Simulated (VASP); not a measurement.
Runs of VASP 6.6.1 on MgTe. It takes space group P6_3mc (No. 186, hexagonal). Conventional cell: a = 4.520 Å, b = 4.520 Å, c = 7.330 Å, α = 90.00°, β = 90.00°, γ = 120.00°. Te (site symmetry 3m) is surrounded by 4 Mg at 2.74 to 2.82 Å. Mg (site symmetry 3m) has 4 Te at 2.74 to 2.82 Å as nearest neighbours. 

| task | level | cell | k mesh | cutoff (eV) | grid for exact exchange (PRECFOCK) | exchange at q = 0 | mesh quality | gap on the mesh (eV) | pressure (GPa) | relaxed volume (Å³/atom) | largest force (eV/Å) |
| --- | --- | --- | --- | --- | --- | --- | --- | --- | --- | --- | --- |
| band structure | r2SCAN50 | as given | 4 × 4 × 2 | 520 | Fast | truncated | coarse | 5.56 | (d) | - | 0.23 |
| relaxation of cell and atoms | BLYP+D3 | relaxed | 7 × 7 × 4 | 600 | - | - | not flagged | 2.67 | 0.0 | 33.06 | 0.01 |
| band structure | r2SCAN0 | as given | 4 × 4 × 2 | 520 | Fast | truncated | coarse | 4.41 | (c) | - | 0.24 |
| relaxation of cell and atoms | BLYP+D4 | relaxed | 7 × 7 × 4 | 600 | - | - | not flagged | 2.66 | 0.0 | (a) | 0.01 |
| relaxation of cell and atoms | BLYP+D3(BJ) | relaxed | 7 × 7 × 4 | 600 | - | - | not flagged | (b) | 0.0 | 32.18 | - |

Alike in all rows: potentials or basis VASP PAW PBE potentials, release 64 (Te, Mg); no spin polarisation; smearing fermi-dirac 0.05 eV.

Estimate the missing entries.

(a) 33.09; (b) 2.80; (c) 1.0; (d) 0.2.

Caveats: some runs use coarse meshes; the PAW data sets were made with another functional, which shifts forces and pressure a little; spin-orbit coupling is left out, which moves the levels of the heavy elements.

A k mesh can miss the band edges, and the runs leave out spin-orbit coupling on Te.

Wall time of the runs with 4 atoms in the input: BLYP+D4 cell relaxation, 4.6 min; BLYP+D3 cell relaxation, 5.3 min; BLYP+D3(BJ) cell relaxation, 7.2 min; r2SCAN50 band structure, 14 min; r2SCAN0 band structure, 30 min. They ran on one MPI rank of various AMD EPYC and Intel Xeon processors. Launch command: `mpirun -np 1 vasp_std > vasp.out`. The times give a sense of scale, and aren't a controlled comparison. The hosts were shared, so the times are rough.
